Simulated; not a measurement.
Runs of the program on Co. The structure is hexagonal, space group P6_3/mmc (No. 194). Conventional cell: a = 2.471 Å, b = 2.471 Å, c = 8.088 Å, α = 90.00°, β = 90.00°, γ = 120.00°. Co (site symmetry -6m2) is surrounded by 12 Co at 2.47 Å. Around Co (site symmetry -3m) lie 12 Co at 2.47 Å.

```csv
level,pressure (GPa),moment (μB)
r2SCAN,-0.1,7.08
PBEsol,(a),6.59
PBE,(c),6.61
LDA,-14.7,(b)
```

Alike in all rows: task band structure; potentials or basis all-electron LAPW, scalar-relativistic; spin collinear, ferromagnetic start; cell as given; k mesh 12 × 12 × 4; cutoff (eV) 290; smearing fermi-dirac 0.05 eV; basis error allowed 0.002 eV/atom.

Question: Estimate the missing entries.

Answer: (a) -5.8; (b) 6.36; (c) 4.6.

Cost: 4 timed runs behind this (inputs of 4 atoms) needed 29 to 50 s of wall time each, on 4 threads of Arm Neoverse V2. The hosts were shared, so the times are rough. The program was a development build.
